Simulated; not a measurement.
CdTe: one input, then a changed one

The cell is COD entry 1010539, as deposited and not checked against the literature; nothing was relaxed. It differs from other determinations. The listed cell was then made from it by scaling, straining or moving an atom.

First run: DFT, PBE, all-electron LAPW, scalar-relativistic.

Command: `dft run input.yaml --threads 1 --pin off --max-ram 2048MiB --backend cpu --events-out ev --progress --plain --runs-dir out` The run took 74 s on 1 thread of Arm Neoverse V2, on a shared host, peak memory 0.58 GiB.

```yaml
crystal:
  lattice:
    - [0.0, 3.205, 3.205]
    - [3.205, 0.0, 3.205]
    - [3.205, 3.205, 0.0]
  atoms:
    - { symbol: Cd, position: [0.031201248, 0.031201248, -0.031201248] }
    - { symbol: Te, position: [0.75, 0.75, 0.75] }
kpoints:
  mp_grid: { grid: [9, 9, 9] }
scf:
  occupations: { method: fermi_dirac, width: 0.08 }
hamiltonian:
  xc: pbe
  pseudopotentials: { kind: all_electron, lapw: { basis_error: 0.001 } }
output:
  forces: true
  stress: true
  eigenvalues: true
```

Result: converged; pressure 4.94 GPa; largest force 1.028 eV/Å; gap on the k mesh 0.80 eV (the mesh can miss the band edges); 7 SCF iterations.

Spin–orbit coupling is left out, though it moves levels of the heavy atoms by tenths of an eV or more.

The input is then changed:

```diff
@@ -8,7 +8,8 @@
     - { symbol: Te, position: [0.75, 0.75, 0.75] }
 kpoints:
-  mp_grid: { grid: [9, 9, 9] }
+  mp_grid: { grid: [3, 3, 3] }
 scf:
   occupations: { method: fermi_dirac, width: 0.08 }
+  convergence: { dr2_threshold: 1.0e-05 }
 hamiltonian:
   xc: pbe
```

Question: Predict the outcome of the changed run.

Answer: It converged; energy at zero smearing +130.7 meV/atom from the first run; pressure 5.89 GPa; largest force 1.023 eV/Å; gap on the k mesh 0.77 eV (the mesh can miss the band edges); 6 SCF iterations.

The results part of its log:

```
SCF 1 converged in 6 iterations: F = -337120.290773 eV  dr2 = 1.63e-6
SCF converged after 6 iterations
Free energy (F): -337120.290773 eV
Harris-Foulkes:  -337120.290769 eV  (|F-HF|=4.00e-6)
Internal energy: -337120.290078 eV  (E = F + TS)
E sigma→0 (E₀):  -337120.290426 eV
Entropy (-TS):   -0.000695 eV (-0.347 meV/atom)
Fermi energy:    9.925014 eV
--- Per-component energies (eV) ---
  E_band       = -1617.671048
  E_kinetic    = 354738.313126
  E_xc         = -9002.235990
  E_electrostatic = -682856.367214  (all electrons and nuclei)
  E_smearing   = -0.000695  (= −TS)
  E_closure    = 0.000000  (closes the sum)
  E_atoms      = -337115.932394  (free atoms, spherical and without spin; not in F)
  Σ components = -337120.290773   (vs F -337120.290773, Δ=0.00e0)
  Basis errors (estimates in eV, not in F): energy 4.7e-4 per atom: plane waves 4.3e-4 (2.5e-4 summed), levels above the bands 3.1e-45, relativity 3.4e-8, radial functions 4.0e-5, core shells 1.4e-6; eigenvalues (radial functions only) 1.1e-6; not estimated: angular momenta, meshes, grids; target (lapw.basis_error) 1.0e-3; muffin-tin radii Cd 1.339 Å, Te 1.326 Å
--- Forces (eV/Å), atoms counted from 1 ---
  atom   1  Cd     0.00000000     0.00000000    -1.02271845
  atom   2  Te    -0.00000000     0.00000000     1.02247778
  max |Σ_I F_I| component: 2.41e-4 eV/Å
--- Stress (GPa, compression-positive) ---
        6.177153      -3.717114      -0.000000
       -3.717114       6.177153       0.000000
       -0.000000       0.000000       5.328499
  P = ⅓ Tr σ = 5.8943 GPa (58.943 kbar)
--- Band table (eV; the first three rows and the last of 8) ---
  k-point 0: bands = ["-149.1821", "-99.2407", "-99.2214", "-99.2045", "-92.9233", "-53.9904", "-53.9858", "-53.9825", "-26.5900", "-26.5889", "-26.5600", "-26.5467", "-26.5410", "-1.9806", "0.7988", "0.9066", "0.9786", "1.1634", "1.1816", "9.2174", "9.4510", "9.5282", "10.2941", "13.9024", "13.9554", "14.1830", "16.8811"]
  k-point 1: bands = ["-149.1821", "-99.2407", "-99.2214", "-99.2045", "-92.9233", "-53.9904", "-53.9859", "-53.9825", "-26.5898", "-26.5890", "-26.5599", "-26.5465", "-26.5407", "-1.6805", "0.8565", "0.9367", "1.1654", "1.1906", "1.3522", "5.8750", "8.5811", "8.9870", "11.2239", "14.2225", "14.8960", "15.7065", "17.4255"]
  k-point 2: bands = ["-149.1821", "-99.2407", "-99.2214", "-99.2045", "-92.9233", "-53.9905", "-53.9859", "-53.9825", "-26.5904", "-26.5886", "-26.5599", "-26.5464", "-26.5410", "-1.6319", "0.9262", "1.0195", "1.1590", "1.1718", "1.2786", "5.5005", "8.5814", "8.9291", "11.5211", "14.3728", "15.0189", "15.8304", "17.4573"]
  k-point 7: bands = ["-149.1821", "-99.2407", "-99.2214", "-99.2045", "-92.9233", "-53.9905", "-53.9859", "-53.9825", "-26.5902", "-26.5889", "-26.5597", "-26.5461", "-26.5411", "-1.4421", "0.9832", "1.0979", "1.1224", "1.1695", "1.7607", "4.9094", "6.5434", "8.1368", "12.7149", "14.6007", "15.9779", "16.6076", "16.9071"]
```
